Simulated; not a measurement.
Here is a calculation.

Contents of input.yaml:

```yaml
crystal:
  lattice:
    - [0.0, 3.10005, 3.10005]
    - [3.10005, 0.0, 3.10005]
    - [3.10005, 3.10005, 0.0]
  atoms:
    - { symbol: Ba, position: [0.0, 0.0, 0.0] }
    - { symbol: F, position: [0.75, 0.75, 0.75] }
    - { symbol: F, position: [0.25, 0.25, 0.25] }
hamiltonian:
  xc: pbesol
  pseudopotentials: { kind: paw }
kpoints:
  mp_grid: { grid: [8, 8, 8] }
scf:
  occupations: { method: fermi_dirac, width: 0.05 }
output:
  forces: true
  stress: true
  write_density: true
  write_potential: true
  elf: true
  volumetric_format: npy
relax:
  f_tol: 0.01
  max_steps: 40
  cell: { stress_tol: 0.05 }
```

Potentials or basis: built-in PAW.

Run with:

```console
$ dft run input.yaml --threads 2 --pin off --max-ram 5632MiB --backend cpu --events-out ev --progress --plain --runs-dir out
```

What does it give for the space group after relaxing (to 0.05 Å)?

Fm-3m (No. 225).

Estimate the relaxed cell.

a = 4.340 Å, b = 4.340 Å, c = 4.340 Å, α = 60.00°, β = 60.00°, γ = 60.00°.

What does it give for the band gap on the k mesh?

6.83 eV, indirect (least direct gap 6.95 eV).

Final structure:
```
Ba F
1.0
     0.00000    3.06891    3.06891
     3.06891    0.00000    3.06891
     3.06891    3.06891    0.00000
Ba F
1 2
Direct
  0.00000 0.00000 0.00000
  0.75000 0.75000 0.75000
  0.25000 0.25000 0.25000
```

Caveat: the plane-wave basis is chosen anew once the cell has moved, so the energies of steps on either side of that aren't comparable; spin-orbit coupling is left out, which moves the levels of the heavy elements. A k mesh can miss the band edges.

The PBEsol cell relaxation behind this (3 atoms in its input) needed 6.5 s of wall time on 2 threads of Arm Neoverse V1, with a peak memory of 0.34 GiB. The host was shared, so the time is rough. The program was a development build.
